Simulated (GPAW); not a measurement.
# FePbO3 (Pm-3m) in GPAW: a series of runs, part 2 of 2

GPAW 26.7.0. Earlier steps stand in the parts before.

## 3. Band structure, PBEsol, collinear spin, ferromagnetic start

run.py reads:

```python
from ase import Atoms
from ase.dft.bandgap import bandgap
from ase.io import write
from ase.units import GPa
from gpaw import GPAW, PW, setup_paths

setup_paths.insert(0, '.')

atoms = Atoms(['Pb', 'Fe', 'O', 'O', 'O'],
              cell=[[3.947544, 0.0, 0.0],
                    [0.0, 3.947544, 0.0],
                    [0.0, 0.0, 3.947544]],
              scaled_positions=[[0.0, 0.0, 0.0],
                                [0.5, 0.5, 0.5],
                                [0.0, 0.5, 0.5],
                                [0.5, 0.0, 0.5],
                                [0.5, 0.5, 0.0]],
              pbc=True)
atoms.set_initial_magnetic_moments([0.0, 3.0, 0.0, 0.0, 0.0])

calc = GPAW(mode=PW(800),
            xc='PBEsol',
            kpts={'size': (6, 6, 6), 'gamma': True},
            occupations={'name': 'fermi-dirac', 'width': 0.05},
            nbands=36,
            convergence={'density': 1e-05, 'energy': 1e-05},
            maxiter=150,
            txt='gpaw.txt')
atoms.calc = calc
energy = atoms.get_potential_energy()
forces = atoms.get_forces()
stress = atoms.get_stress()
calc.write('gs.gpw')
write('result.traj', atoms)
print(f'Energy: {energy:.6f} eV')
print('Forces (eV/A):')
print(forces.round(4))
print('Stress (GPa):', (stress / GPa).round(3))
print('Moments:', calc.get_magnetic_moments().round(3))
print('Fermi level:', round(calc.get_fermi_level(), 4), 'eV')
print(f'Gap: {bandgap(calc)[0]:.4f} eV, direct: {bandgap(calc, direct=True)[0]:.4f} eV')

path = atoms.cell.bandpath('GXMGRX,MR', npoints=100, eps=1e-4)
bs_calc = calc.fixed_density(kpts=path, symmetry='off', nbands=53,
                             convergence={'bands': 'CBM+6.0', 'eigenstates': 1e-6}, txt='bands.txt')
bs = bs_calc.band_structure()
bs.write('bs.json')
print(f'Gap on the path: {bandgap(bs_calc)[0]:.4f} eV')
```

Potentials or basis: PAW data sets generated in the run's folder for this functional, pw.

Command:

```bash
$ gpaw-setup -f PBEsol Fe O Pb
$ OMP_NUM_THREADS=1 python run.py
```

gpaw.txt:

```text
__  _  _
 | _ |_)|_||  |
 |__||  | ||/\| - 26.7.0

Input parameters:
  mode=PW(ecut=800.0),
  convergence={'density': 1e-05, 'energy': 1e-05},
  kpts=MonkhorstPack(size=(6, 6, 6), gamma=True),
  maxiter=150,
  nbands=36,
  occupations=Occupations(name='fermi-dirac', width=0.05),
  xc=XC(name='PBEsol')

Diagonalizing LCAO Hamiltonian
Converting LCAO to pw mode
   .---------.
  /|         |
 * |         |
 | |         |
 |O|   Fe    |
 | .--O------.
 |/    O    /
 Pb--------*

Atoms  # Å, Bohr magnetons
|   | symbol |        x |        y |        z |    initial magnetic moments |
|---|--------|----------|----------|----------|-----------------------------|
| 0 |     Pb | 0.000000 | 0.000000 | 0.000000 | ( 0.0000,  0.0000,  0.0000) |
| 1 |     Fe | 1.973772 | 1.973772 | 1.973772 | ( 0.0000,  0.0000,  3.0000) |
| 2 |      O | 0.000000 | 1.973772 | 1.973772 | ( 0.0000,  0.0000,  0.0000) |
| 3 |      O | 1.973772 | 0.000000 | 1.973772 | ( 0.0000,  0.0000,  0.0000) |
| 4 |      O | 1.973772 | 1.973772 | 0.000000 | ( 0.0000,  0.0000,  0.0000) |

Unit cell  # Å
| periodic |        x |        y |        z |  lengths |    angles |
|----------|----------|----------|----------|----------|-----------|
|      yes | 3.947544 | 0.000000 | 0.000000 | 3.947544 | 90.000000 |
|      yes | 0.000000 | 3.947544 | 0.000000 | 3.947544 | 90.000000 |
|      yes | 0.000000 | 0.000000 | 3.947544 | 3.947544 | 90.000000 |

Number of symmetries: 48
Symmetry operations  # r_c * U_cc + t_c -> r_c
|    | kind |            matrix            |
|----|------|------------------------------|
|  0 |  E   |  1, 0, 0,  0, 1, 0,  0, 0, 1 |
|  1 |  σ   |  1, 0, 0,  0, 1, 0,  0, 0,-1 |
|  2 |  σ   |  1, 0, 0,  0, 0, 1,  0, 1, 0 |
|  3 |  C4  |  1, 0, 0,  0, 0, 1,  0,-1, 0 |
|  4 |  C4  |  1, 0, 0,  0, 0,-1,  0, 1, 0 |
|  5 |  σ   |  1, 0, 0,  0, 0,-1,  0,-1, 0 |
|  6 |  σ   |  1, 0, 0,  0,-1, 0,  0, 0, 1 |
|  7 |  C2  |  1, 0, 0,  0,-1, 0,  0, 0,-1 |
|  8 |  σ   |  0, 1, 0,  1, 0, 0,  0, 0, 1 |
|  9 |  C2  |  0, 1, 0,  1, 0, 0,  0, 0,-1 |
| 10 |  C3  |  0, 1, 0,  0, 0, 1,  1, 0, 0 |
| 11 |  S6  |  0, 1, 0,  0, 0, 1, -1, 0, 0 |
| 12 |  S6  |  0, 1, 0,  0, 0,-1,  1, 0, 0 |
| 13 |  C3  |  0, 1, 0,  0, 0,-1, -1, 0, 0 |
| 14 |  C4  |  0, 1, 0, -1, 0, 0,  0, 0, 1 |
| 15 |  S4  |  0, 1, 0, -1, 0, 0,  0, 0,-1 |
| 16 |  C3  |  0, 0, 1,  1, 0, 0,  0, 1, 0 |
| 17 |  S6  |  0, 0, 1,  1, 0, 0,  0,-1, 0 |
| 18 |  σ   |  0, 0, 1,  0, 1, 0,  1, 0, 0 |
| 19 |  C4  |  0, 0, 1,  0, 1, 0, -1, 0, 0 |
| 20 |  C2  |  0, 0, 1,  0,-1, 0,  1, 0, 0 |
| 21 |  S4  |  0, 0, 1,  0,-1, 0, -1, 0, 0 |
| 22 |  S6  |  0, 0, 1, -1, 0, 0,  0, 1, 0 |
| 23 |  C3  |  0, 0, 1, -1, 0, 0,  0,-1, 0 |
| 24 |  S6  |  0, 0,-1,  1, 0, 0,  0, 1, 0 |
| 25 |  C3  |  0, 0,-1,  1, 0, 0,  0,-1, 0 |
| 26 |  C4  |  0, 0,-1,  0, 1, 0,  1, 0, 0 |
| 27 |  σ   |  0, 0,-1,  0, 1, 0, -1, 0, 0 |
| 28 |  S4  |  0, 0,-1,  0,-1, 0,  1, 0, 0 |
| 29 |  C2  |  0, 0,-1,  0,-1, 0, -1, 0, 0 |
| 30 |  C3  |  0, 0,-1, -1, 0, 0,  0, 1, 0 |
| 31 |  S6  |  0, 0,-1, -1, 0, 0,  0,-1, 0 |
| 32 |  C4  |  0,-1, 0,  1, 0, 0,  0, 0, 1 |
| 33 |  S4  |  0,-1, 0,  1, 0, 0,  0, 0,-1 |
| 34 |  S6  |  0,-1, 0,  0, 0, 1,  1, 0, 0 |
| 35 |  C3  |  0,-1, 0,  0, 0, 1, -1, 0, 0 |
| 36 |  C3  |  0,-1, 0,  0, 0,-1,  1, 0, 0 |
| 37 |  S6  |  0,-1, 0,  0, 0,-1, -1, 0, 0 |
| 38 |  σ   |  0,-1, 0, -1, 0, 0,  0, 0, 1 |
| 39 |  C2  |  0,-1, 0, -1, 0, 0,  0, 0,-1 |
| 40 |  σ   | -1, 0, 0,  0, 1, 0,  0, 0, 1 |
| 41 |  C2  | -1, 0, 0,  0, 1, 0,  0, 0,-1 |
| 42 |  C2  | -1, 0, 0,  0, 0, 1,  0, 1, 0 |
| 43 |  S4  | -1, 0, 0,  0, 0, 1,  0,-1, 0 |
| 44 |  S4  | -1, 0, 0,  0, 0,-1,  0, 1, 0 |
| 45 |  C2  | -1, 0, 0,  0, 0,-1,  0,-1, 0 |
| 46 |  C2  | -1, 0, 0,  0,-1, 0,  0, 0, 1 |
| 47 |  i   | -1, 0, 0,  0,-1, 0,  0, 0,-1 |

BZ-sampling:
  Number of BZ points: 216
  Number of IBZ points: 20

  Monkhorst-Pack size: [6, 6, 6]
  Monkhorst-Pack shift: [0.08333333333333333, 0.08333333333333333, 0.08333333333333333]

K-points  # in reciprocal-cell coordinates
|     |                                coordinates |     weight |
[... 76 lines left out ...]
    projectors
    | kind |    occ | energy [eV] | rcut [Å] |
    |------|--------|-------------|----------|
    |   4s |  2.000 |      -5.310 |    1.164 |
    |   4p |  0.000 |      -1.300 |    1.058 |
    |   3d |  6.000 |      -7.529 |    1.058 |
    |    s |        |      21.902 |    1.164 |
    |    p |        |      25.911 |    1.058 |
    |    d |        |      19.682 |    1.058 |

    Using partial waves for Fe as LCAO basis

  O:
    name:    Oxygen
    Z:       8.0
    valence: 6
    core:    2
    charge:  0.0  # [|e|]
    compensation charges:
      type: gauss
      rc: 0.21  # [Å]
      lmax: 2
    cutoffs:
      filter: 1.17  # [Å]
      core: 0.83  # [Å]
    projectors
    | kind |    occ | energy [eV] | rcut [Å] |
    |------|--------|-------------|----------|
    |   2s |  2.000 |     -23.808 |    0.688 |
    |   2p |  4.000 |      -8.972 |    0.598 |
    |    s |        |       3.404 |    0.688 |
    |    p |        |      18.239 |    0.598 |
    |    d |        |       0.000 |    0.619 |

    Using partial waves for O as LCAO basis

Reference energy: -607812.044670  # eV

eigensolver:
  PPCG
  Converge bands: occupied
  niter=2

density mixing:
  MSR1-Mixer
  Pratt-step length: 0.05
  Maximum mixing coefficient: 0.75
  Old densities: 10
  SVD Regularization: 0.005
  Good broyden scale: 1.0
  Trust region scale: 1.0
  Backstep threshold: 4.0
  History deletion threshold: 6.0
  Fourier metric: weight=20.0, sigma=0.015

occupation numbers:
  Fermi-Dirac:
    width: 0.0500  # eV

poisson solver:
  ecut: 6400.0  # eV

xc functional:
  name: PBEsol with 2 nearest neighbor stencil

convergence criteria:
- Maximum integral of absolute [dens]ity change: 1e-05 electrons / valence electron
- Maximum [total energy] change in last 3 cyles: 1e-05 eV / valence electron
- Maximum integral of absolute [eigenst]ate change: 4e-08 eV^2 / valence electron
maximum number of iterations: 150

SCF iterations
|iter     | |      energy | eigst |  dens |  magmom |
|---------|-|-------------|-------|-------|---------|
|iter:   1| |  -40.154870 | +0.16 |       |  +3.0025|
|iter:   2| |  -38.177907 | -1.47 | -0.78 |  +3.0515|
|iter:   3| |  -36.388123 | -1.22 | -0.87 |  +3.2943|
|iter:   4| |  -36.149775 | -1.74 | -1.06 |  +3.2107|
|iter:   5| |  -35.767220 | -2.46 | -1.18 |  +3.3150|
|iter:   6| |  -35.802298 | -2.41 | -1.45 |  +3.5933|
|iter:   7| |  -35.776641 | -3.32 | -1.74 |  +3.7614|
|iter:   8| |  -35.778205 | -4.14 | -2.33 |  +3.8211|
|iter:   9| |  -35.777919 | -4.99 | -2.55 |  +3.8255|
|iter:  10| |  -35.777955c| -5.68 | -2.99 |  +3.8366|
|iter:  11| |  -35.777958c| -7.46c| -3.70 |  +3.8381|
|iter:  12| |  -35.777957c| -7.91c| -4.01 |  +3.8393|
|iter:  13| |  -35.777958c| -8.29c| -4.60 |  +3.8398|
|iter:  14| |  -35.777958c| -8.48c| -4.98 |  +3.8400|
|iter:  15| |  -35.777958c| -9.39c| -5.83c|  +3.8400|

Converged in 15 steps
Energy contributions relative to reference atoms: (reference = -607812.044670)

Energy contributions:
  Kinetic:          20.711672
  Coulomb:         -24.555569
  Zero:              0.705964
  External:          0.000000
  Xc:              -32.633851
  Entropy:          -0.012348
  Spinorbit:         0.000000
  ----------------------------
  Free energy:     -35.784132
  Extrapolated:    -35.777958

dipole moment: (-27.784912, -27.784912, -27.784912)  # |e|*Ang

Total magnetic moment: (0.000000, 0.000000, 3.840039)

Local magnetic moments
|        x |        y |        z |
|----------|----------|----------|
| 0.000000 | 0.000000 | 0.027500 |  # Pb   0
| 0.000000 | 0.000000 | 3.073125 |  # Fe   1
| 0.000000 | 0.000000 | 0.135426 |  # O    2
| 0.000000 | 0.000000 | 0.135426 |  # O    3
| 0.000000 | 0.000000 | 0.135426 |  # O    4

Fermi level: 6.484
Eigenvalues  # (at kpt = [0.000, 0.000, 0.000])
| band index |      eig [eV] | occ [0-1] |      eig [eV] | occ [0-1] |
|------------|---------------|-----------|---------------|-----------|
|          0 |       -12.012 |     1.000 |       -11.692 |     1.000 |
|        ... |               |           |               |           |
|         14 |         2.917 |     1.000 |         5.103 |     1.000 |
|         15 |         4.073 |     1.000 |         5.223 |     1.000 |
|         16 |         4.073 |     1.000 |         5.223 |     1.000 |
|         17 |         4.678 |     1.000 |         5.223 |     1.000 |
|         18 |         4.678 |     1.000 |         6.153 |     0.999 |
|         19 |         4.678 |     1.000 |         6.153 |     0.999 |
[... 8 lines left out ...]
|         28 |        16.302 |     0.000 |        16.404 |     0.000 |
|         29 |        20.694 |     0.000 |        21.120 |     0.000 |
|        ... |               |           |               |           |
|         35 |        24.256 |     0.000 |        25.095 |     0.000 |

No gap
No difference between direct/indirect transitions

Forces  # eV/Ang
|       x |       y |       z |
|---------|---------|---------|
| 0.00000 | 0.00000 | 0.00000 |  # Pb   0
| 0.00000 | 0.00000 | 0.00000 |  # Fe   1
| 0.00000 | 0.00000 | 0.00000 |  # O    2
| 0.00000 | 0.00000 | 0.00000 |  # O    3
| 0.00000 | 0.00000 | 0.00000 |  # O    4

Stress tensor  # eV/Ang^3
|        x |        y |        z |
|----------|----------|----------|
| 0.073477 | 0.000000 | 0.000000 |
| 0.000000 | 0.073477 | 0.000000 |
| 0.000000 | 0.000000 | 0.073477 |

# Writing to gs.gpw (mode='')
```

Run time: 7.9 min. Hardware: 1 thread of Arm Neoverse V1, shared host; peak memory 0.95 GiB.

Results:

```yaml
Free_energy: -35.7841 eV
Pressure: -11.8 GPa
Band_gap_along_the_path: none (metal or under the smearing width)
Net_moment: 3.84 μB per cell
Site_moments: Pb +0.03; Fe +3.07; O +0.14 μB
```

Levels at the corners of the path, in eV from the Fermi level:
Spin up:
| point | band 18 | band 19 | band 20 | band 21 | band 22 | band 23 | band 24 | band 25 | band 26 |
| --- | --- | --- | --- | --- | --- | --- | --- | --- | --- |
| Γ | -1.81 | -1.81 | -1.81 | -1.53 | -1.53 | -1.53 | 7.32 | 7.32 | 7.32 |
| X | -1.41 | -1.41 | -1.29 | -1.29 | -0.35 | 0.05 | 2.77 | 6.15 | 6.15 |
| M | -1.31 | -1.00 | -1.00 | -0.71 | -0.21 | 2.21 | 4.84 | 4.84 | 4.92 |
| Γ | -1.81 | -1.81 | -1.81 | -1.53 | -1.53 | -1.53 | 7.32 | 7.32 | 7.32 |
| R | -1.91 | -0.76 | -0.76 | -0.76 | 2.22 | 2.22 | 6.40 | 6.40 | 6.40 |
| X | -1.41 | -1.41 | -1.29 | -1.29 | -0.35 | 0.05 | 2.77 | 6.15 | 6.15 |
| M | -1.31 | -1.00 | -1.00 | -0.71 | -0.21 | 2.21 | 4.84 | 4.84 | 4.92 |
| R | -1.91 | -0.76 | -0.76 | -0.76 | 2.22 | 2.22 | 6.40 | 6.40 | 6.40 |
Spin down:
```csv
point,band 15,band 16,band 17,band 18,band 19,band 20,band 21,band 22
Γ,-1.38,-1.26,-1.26,-1.26,-0.33,-0.33,-0.33,0.57
X,-1.62,-1.05,-1.05,-0.33,0.03,0.57,1.03,1.03
M,-2.73,-2.73,-1.68,-0.25,1.11,1.11,1.29,1.59
Γ,-1.38,-1.26,-1.26,-1.26,-0.33,-0.33,-0.33,0.57
R,-4.64,-0.29,-0.29,-0.29,1.01,1.01,1.01,4.09
X,-1.62,-1.05,-1.05,-0.33,0.03,0.57,1.03,1.03
M,-2.73,-2.73,-1.68,-0.25,1.11,1.11,1.29,1.59
R,-4.64,-0.29,-0.29,-0.29,1.01,1.01,1.01,4.09
```

Caveat: spin-orbit coupling is left out, which moves the levels of the heavy elements; a cell with one magnetic atom can't hold antiferromagnetic order, which such compounds often take; semilocal functionals often make such compounds metallic where correlation or magnetic order opens a gap, which also shifts bond lengths.
